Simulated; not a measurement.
Runs of the program on Cs. The structure is cubic, space group Im-3m (No. 229). The conventional cell has a = 6.257 Å, b = 6.257 Å, c = 6.257 Å, α = 90.00°, β = 90.00°, γ = 90.00°.

| level | pressure (GPa) |
| --- | --- |
| PBE | -0.1 |
| PBEsol | -0.2 |
| LDA | -0.4 |
| r2SCAN | (a) |

Alike in all rows: task band structure; potentials or basis all-electron LAPW, scalar-relativistic; no spin polarisation; cell as given; k mesh 6 × 6 × 6; cutoff (eV) 42; smearing fermi-dirac 0.05 eV; basis error allowed 0.001 eV/atom.

Estimate the missing entries.

(a) 0.0.

Cost: 4 timed runs behind this took 1.7 to 2.8 s of wall time each, on one thread of Arm Neoverse V1. The hosts were shared, and the program was a development build.
